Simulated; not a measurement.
**ZnH₂SO₅ — ³³S NMR of the central transition**

Cell: a computed structure from the Materials Project (it need not be an observed phase), atoms as given.

Space group C2/c (No. 15); a = 6.9024, b = 7.7771, c = 7.6221 Å, β = 115.34°.

| site | Wyckoff | site symmetry | x | y | z |
| --- | --- | --- | --- | --- | --- |
| Zn | 4d | -1 | 0.2500 | 0.2500 | 0.5000 |
| H | 8f | 1 | 0.4123 | 0.0417 | 0.7960 |
| S | 4e | 2 | 0.5000 | 0.5944 | 0.7500 |
| O9 | 8f | 1 | 0.4780 | 0.7044 | 0.8991 |
| O13 | 8f | 1 | 0.8048 | 0.9828 | 0.6584 |
| O17 | 4e | 2 | 0.5000 | 0.1158 | 0.7500 |

One atom of each set is listed; the run and its k-mesh use a cell of 18 atoms with edges of 5.20, 5.20, 7.62 Å.

Method: Kohn–Sham DFT, PBE, plane waves and PAW, scalar-relativistic, 420 eV cutoff, Γ-centred 5×5×4 k-points, Fermi–Dirac smearing 0.02 eV.

³³S has I = 3/2 and Q = -69.40 mb (Pyykkö 2018); at 9.4 T its Larmor frequency is ν₀ = 30.8 MHz. Only the quadrupole interaction is simulated: positions count from each site's isotropic chemical shift, and shift anisotropy, dipolar and J coupling are left out.

**Question.** Simulate the second-order pattern (static powder, Gaussian broadening 0.8 kHz) of site S (4 O at 1.48–1.50 Å).

**Answer.** The calculation gives C_Q = 1.54 MHz and η = 0.83, so ν_Q = 0.768 MHz and the centre of gravity lies at -76.7 ppm (-2.36 kHz).

offset (kHz), height and a bar:
```
   -12.78          0 
   -12.14          4 #
   -11.51         21 ######
   -10.87         31 #########
   -10.23         32 ##########
    -9.60         33 ##########
    -8.96         35 ##########
    -8.32         36 ###########
    -7.69         38 ###########
    -7.05         39 ############
    -6.42         42 ############
    -5.78         44 #############
    -5.14         46 ##############
    -4.51         50 ###############
    -3.87         53 ################
    -3.24         58 ##################
    -2.60         65 ####################
    -1.96         76 #######################
    -1.33         95 ############################
    -0.69         97 #############################
    -0.05         91 ###########################
     0.58        100 ##############################
     1.22         93 ############################
     1.85         59 ##################
     2.49         39 ############
     3.13         34 ##########
     3.76         31 #########
     4.40         30 #########
     5.03         27 ########
     5.67         18 ######
     6.31          3 #
     6.94          0
```

The largest force is 0.3 eV/Å, so the atoms aren't at the calculated equilibrium and relaxing them would move these values.

Time and hardware: the run behind this (18 atoms in its input) needed 39 s of wall time on one thread of Arm Neoverse V1. Launch command: `dft run input.yaml --threads 1 --pin off --max-ram 2560MiB --backend cpu --events-out ev --progress --plain --runs-dir out`. The host was shared, so the time is rough. The program was a development build.
